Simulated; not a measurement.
The system is LaSb.

```
La Sb
1.0
     0.00000    3.24500    3.24500
     3.24500    0.00000    3.24500
     3.24500    3.24500    0.00000
La Sb
1 1
Direct
  0.00000 0.00000 0.00000
  0.50000 0.50000 0.50000
```

Base run:

```yaml
Program: an electronic-structure code
Functional: PBEsol
Potentials_or_basis: all-electron LAPW, scalar-relativistic
Cutoff: 163 eV (chosen from the basis error)
Basis_error_allowed: 0.001 eV/atom
k_mesh: 7 × 7 × 7
Occupations: fermi-dirac, width 0.05 eV
Spin: no spin polarisation
Hubbard_terms: La f U = 6 eV
```

Its results: band gap on the k mesh none (metal or under the smearing width); pressure -0.4 GPa.

The run is repeated on the same cell with these changes: functional from PBEsol to LDA. What comes out?

Band gap on the k mesh none (metal or under the smearing width); pressure -1.8 GPa.

LDA binds more tightly than PBEsol, so the same cell stands under less pressure.

Caveats: U is the effective U less J, on atomic orbitals that reach past the spheres; U without spin polarisation on a metal has little footing; the U is typed as a test and isn't derived for this compound.

Run times: of two timed runs behind this (inputs of 2 atoms), the shorter took 4.3 s of wall time and the longer 4.7 s, on 2 threads of Arm Neoverse V1. Of these: LDA+U single point, 4.7 s. The hosts were shared with other jobs. The program was a development build.
